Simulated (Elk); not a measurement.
LiH:

```
CELL_PARAMETERS angstrom
0.00000 2.03675 2.03675
2.03675 0.00000 2.03675
2.03675 2.03675 0.00000
ATOMIC_POSITIONS crystal
Li 0.00000 0.00000 0.00000
H 0.50000 0.50000 0.50000
```

Program: Elk 11.2.3 (patched build). Alike in all runs: potentials or basis APW+lo; no spin polarisation; cell as given; k mesh 11 × 11 × 11; smearing fermi-dirac 0.05 eV; rgkmax 8.

Order these runs on this cell by their band gap on the k mesh, lowest first.
A. level LDA; band path G-X-W-K-G-L-U-W-L-K; tasks [0, 21]
B. level TB-mBJ; band path G-X-W-K-G-L-U-W-L-K; tasks [0, 21]; mixtype 1; beta0 0.15; metagga yes
C. level PBE; tasks [0]

A (2.85 eV), C (3.20 eV), B (5.22 eV).

Caveats: the mesh misses the band edges, which the band path finds closer together (some runs); this is a model potential without an energy functional, so only levels have meaning (some runs); an odd mesh through Γ misses points on the zone boundary, where band edges often lie (some runs).

Not every run made on this cell is shown here.

Wall-clock times with 2 atoms in the input: LDA band structure, 6.1 s; PBE single point, 8.2 s; TB-mBJ band structure, 12 s. They ran on 4 threads of Arm Neoverse V1. Launch command: `OMP_NUM_THREADS=4 elk`. This isn't a like-for-like benchmark. The hosts were shared, so the times are rough.
